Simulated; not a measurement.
# NbRh under changes of volume

One of the cells (15.249 Å³/atom); the others are scaled copies at fixed shape and fractional positions:

```
CELL_PARAMETERS angstrom
4.51000 0.00000 0.00000
0.00000 2.81300 0.00000
0.00000 0.00000 4.80800
ATOMIC_POSITIONS crystal
Rh 0.75000 0.50000 0.32800
Rh 0.25000 0.50000 0.67200
Nb 0.75000 0.00000 0.81800
Nb 0.25000 0.00000 0.18200
```

* Program: an electronic-structure code
* Functional: LDA
* Potentials or basis: built-in PAW
* Cutoff: 420 eV (not typed: the program's choice for these potentials)
* k mesh: 6 × 9 × 6
* Occupations: fermi-dirac, width 0.05 eV
* Spin: no spin polarisation

```csv
volume (Å³/atom),energy over the lowest point (meV/atom),pressure (GPa),largest force (eV/Å)
14.334,28.42,13.7,0.714
14.639,8.48,7.4,0.690
14.944,0.00,1.7,0.667
15.249,1.78,-3.4,0.647
15.554,12.76,-8.0,0.628
15.859,?,?,?
16.164,58.55,-15.7,0.595
```

Q: What does the run at 15.859 Å³/atom give?

A: Energy over the lowest point 31.97 meV/atom; pressure -12.0 GPa; largest force 0.611 eV/Å.

Worked out: A Birch-Murnaghan fit of order 3 (a polynomial in V^(-2/3)) to the other rows has its minimum at 15.04 Å³/atom with B0 = V·E''(V) = 257 GPa and B' = 4.4 at fixed shape and positions, which overstates the stiffness. It gives 31.97 meV/atom at 15.859 Å³/atom, against the run's 31.97, and -dE/dV = -12.1 GPa, against -12.0.

Energies are extrapolated to zero smearing.

Caveats: the PAW data sets come from PBE, with cores solved anew for the run's functional, which leaves a small shift of forces and pressure.

Run times: 7 timed runs behind this (LDA single point; inputs of 4 atoms) needed 3.1 to 5.2 s of wall time each (median 3.6 s), on 2 threads of Arm Neoverse V2. Launch command: `dft run input.yaml --threads 2 --pin off --max-ram 5632MiB --backend cpu --events-out ev --progress --plain --runs-dir out`. The hosts were shared, so the times are rough. The program was a development build.
